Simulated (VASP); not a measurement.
# BaF2 (Fm-3m) in VASP: notebook, part 2 of 2

VASP 6.6.1.

## 4. Relaxation of the atoms, HSE06

Input file POSCAR:

```
BaF2
1.0
    0.0000000000      3.0689858200      3.0689858200
    3.0689858200      0.0000000000      3.0689858200
    3.0689858200      3.0689858200      0.0000000000
Ba F
1 2
Direct
    0.0000000000      0.0000000000      0.0000000000
    0.2500000000      0.2500000000      0.2500000000
    0.7500000000      0.7500000000      0.7500000000
```

Input file INCAR.step1:

```
PREC     = Accurate       # precision mode
ENCUT    = 520            # plane-wave cutoff, eV
EDIFF    = 1E-5           # SCF threshold, eV
ISMEAR   = 0              # smearing method
SIGMA    = 0.01           # smearing width, eV
LREAL    = False          # projectors in reciprocal space
LASPH    = True           # aspherical terms in the spheres
NELM     = 120            # most SCF steps
ALGO     = Normal         # electronic algorithm
LWAVE    = True           # write WAVECAR
LCHARG   = False          # write CHGCAR
GGA      = PE             # functional
ISYM     = 0            
NBANDS   = 19             # bands
GGA_COMPAT= False        
IBRION   = 2              # ionic algorithm
EDIFFG   = -0.01          # ionic threshold
NELMIN   = 4            
NSW      = 100            # ionic steps
LUSENCCL = False
```

Input file INCAR.step2:

```
PREC     = Accurate       # precision mode
ENCUT    = 520            # plane-wave cutoff, eV
EDIFF    = 1E-7           # SCF threshold, eV
ISMEAR   = 0              # smearing method
SIGMA    = 0.01           # smearing width, eV
LREAL    = False          # projectors in reciprocal space
LASPH    = True           # aspherical terms in the spheres
NELM     = 120            # most SCF steps
ALGO     = Normal         # electronic algorithm
ISIF     = 2              # what is computed and relaxed
LWAVE    = False          # write WAVECAR
LCHARG   = False          # write CHGCAR
GGA      = PE             # functional
LHFCALC  = True           # exact exchange
HFSCREEN = 0.2079         # screening, 1/A
PRECFOCK = Normal       
IBRION   = 2              # ionic algorithm
NSW      = 60             # ionic steps
EDIFFG   = -0.03          # ionic threshold
ISTART   = 1            
ISYM     = 0            
GGA_COMPAT= False        
NELMIN   = 4            
LUSENCCL = False
```

Input file KPOINTS:

```
regular mesh
0
Gamma
  2 3 3
```

Potentials or basis: VASP PAW PBE potentials, release 64 (Ba_sv, F).

On the command line:

```
cat potpaw_PBE.64/Ba_sv/POTCAR potpaw_PBE.64/F/POTCAR > POTCAR
cp INCAR.step1 INCAR
mpirun -np 1 vasp_std > vasp.out
cp INCAR.step2 INCAR
mpirun -np 1 vasp_std > vasp.out
```

OUTCAR:

```text
PREC = Accurate
   ENCUT = 520
   EDIFF = 1E-7
   ISMEAR = 0
   LREAL = False
   LASPH = True
   NELM = 120
   ISIF = 2
   GGA = PE
   LHFCALC = True
   HFSCREEN = 0.2079
   PRECFOCK = Normal
   IBRION = 2
   NSW = 60
   EDIFFG = -0.03
   ISTART = 1
   ISYM = 0
   NELMIN = 4

 ion  position               nearest neighbor table
   1  0.000  0.000  0.000-   3 2.66   3 2.66   3 2.66   2 2.66   3 2.66   2 2.66   2 2.66   2 2.66

   2  0.250  0.250  0.250-   1 2.66   1 2.66   1 2.66   1 2.66
   3  0.750  0.750  0.750-   1 2.66   1 2.66   1 2.66   1 2.66

IMPORTANT INFORMATION: All symmetrisations will be switched off!
NOSYMM: (Re-)initialisation of all symmetry stuff for point group C_1.

----------------------------------------------------------------------------------------

                                     Primitive cell

  volume of cell :      57.8116

  direct lattice vectors                    reciprocal lattice vectors
     0.000000000  3.068985820  3.068985820    -0.162920271  0.162920271  0.162920271
[... 155 lines left out ...]
 cond. band min:       5.3334199700   @ k =   0.0000   0.0000   0.0000
 fundamental gap:      8.8644969385
 Fermi energy:        -3.4777363846

 k-point     1 :       0.0000    0.0000    0.0000
  band No.  band energies     occupation
      1     -27.5188      2.00000
      2     -24.0807      2.00000
      3     -23.8596      2.00000
      4     -11.1453      2.00000
      5     -11.1446      2.00000
      6     -11.1437      2.00000
[... 167 lines left out ...]
      3     -24.2741      2.00000
      4     -11.6102      2.00000
      5     -11.3130      2.00000
      6     -11.3127      2.00000
[... 8 lines left out ...]
     15       8.5575      0.00000
     16       8.9411      0.00000

------------------------ aborting loop because EDIFF is reached ----------------------------------------

  FORCE on cell =-STRESS in cart. coord.  units (eV):
  Direction    XX          YY          ZZ          XY          YZ          ZX
  --------------------------------------------------------------------------------------
  -------------------------------------------------------------------------------------
  Total        1.2341849      1.1484499      1.1484502      0.0020128     -0.0029077      0.0020127
  in kB       34.2039436     31.8278995     31.8279084      0.0557811     -0.0805822      0.0557799
  external PRESSURE =      32.6199172 kB  Pullay stress =       0.0000000 kB

 VOLUME and BASIS-vectors are now :
 -----------------------------------------------------------------------------
  energy-cutoff  :      520.00
  volume of cell :       57.81
      direct lattice vectors                 reciprocal lattice vectors
     0.000000000  3.068985820  3.068985820    -0.162920271  0.162920271  0.162920271
     3.068985820  0.000000000  3.068985820     0.162920271 -0.162920271  0.162920271
     3.068985820  3.068985820  0.000000000     0.162920271  0.162920271 -0.162920271

 POSITION                                       TOTAL-FORCE (eV/Angst)
 -----------------------------------------------------------------------------------
      0.00000      0.00000      0.00000        -0.000000     -0.000000      0.000000
      1.53449      1.53449      1.53449         0.024147      0.000035      0.000035
      4.60348      4.60348      4.60348        -0.024147     -0.000035     -0.000035
 -----------------------------------------------------------------------------------
    total drift:                               -0.000000     -0.000000      0.000000

  FREE ENERGIE OF THE ION-ELECTRON SYSTEM (eV)
  ---------------------------------------------------
  free  energy   TOTEN  =       -20.3547566765 eV

  energy  without entropy=      -20.3547566765  energy(sigma->0) =      -20.35475668

 reached required accuracy - stopping structural energy minimisation
```

It took 3.3 min on 1 × NVIDIA H100 80GB with 1 thread of AMD EPYC 7R13 (Zen 3), shared host; peak memory 1.3 GiB.

What came out:

```
Free energy             : -20.3548 eV
Pressure after relaxing : 3.3 GPa
Band gap on the k mesh  : 8.86 eV (least direct gap 8.94 eV)
```

Final structure:
```xyz
3
Lattice="0.0000 3.0690 3.0690 3.0690 0.0000 3.0690 3.0690 3.0690 0.0000" Properties=species:S:1:pos:R:3 pbc="T T T"
Ba    0.0000    0.0000    0.0000
F     1.5345    1.5345    1.5345
F     4.6035    4.6035    4.6035
```

Caveat: the k points lie up to 0.89 Å⁻¹ apart; the relaxation stopped at its first step, so nothing moved; the PAW data sets were made with another functional, which shifts forces and pressure a little; spin-orbit coupling is left out, which moves the levels of the heavy elements; an odd mesh through Γ misses points on the zone boundary, where band edges can lie.

## 5. Overview

```tsv
task	cell	k mesh	gap on the mesh (eV)	pressure (GPa)
single point	as given	2 × 3 × 3, shifted	9.13	3.2
single point	as given	2 × 3 × 3	8.86	3.3
relaxation of the atoms	atoms relaxed	2 × 3 × 3	8.86	3.3
```

Alike in all rows: level HSE06; potentials or basis VASP PAW PBE potentials, release 64 (Ba_sv, F); no spin polarisation; cutoff (eV) 520; smearing gaussian 0.01 eV.

Caveats: all runs use coarse meshes; the PAW data sets were made with another functional, which shifts forces and pressure a little; spin-orbit coupling is left out, which moves the levels of the heavy elements; an odd mesh through Γ misses points on the zone boundary, where band edges can lie (at least some runs); a shifted mesh leaves out Γ, where band edges can lie (at least some runs); the relaxation stopped at its first step, so nothing moved (at least some runs).

Total energies depend on the potentials used, so only differences within one code and one set of settings carry meaning.
